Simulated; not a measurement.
Te2Mo, a slab with vacuum:

```
Te Mo
1.0
     3.56023    0.00000    0.00000
    -1.78012    3.08325    0.00000
     0.00000    0.00000   17.52406
Te Mo
2 1
Direct
  0.33333 0.66667 0.10214
  0.33333 0.66667 0.89786
  0.00000 0.00000 0.00000
```

Base run:

| Quantity | Value |
| --- | --- |
| Program | unnamed code |
| Functional | r2SCAN |
| Potentials or basis | all-electron LAPW, scalar-relativistic |
| Cutoff | 239 eV (chosen from the basis error) |
| Basis error allowed | 0.002 eV/atom |
| k mesh | 9 × 9 × 2 |
| Occupations | fermi-dirac, width 0.05 eV |
| Spin | no spin polarisation |

Its results: band gap on the k mesh 1.12 eV, direct; largest force 0.007 eV/Å.

Q: The run is repeated on the same cell with these changes: functional from r2SCAN to LDA. What comes out?

A: Band gap on the k mesh 1.04 eV, direct; largest force 0.418 eV/Å.

Caveats: spin-orbit coupling is left out, which moves the levels of the heavy elements.

Wall time of the runs with 3 atoms in the input: LDA band structure, 47 s; r2SCAN band structure, 59 s. They ran on 2 threads of Intel Xeon Platinum 8259CL (Skylake/Cascade Lake). Each time covers all that its run computed. The hosts were shared, and the program was a development build.
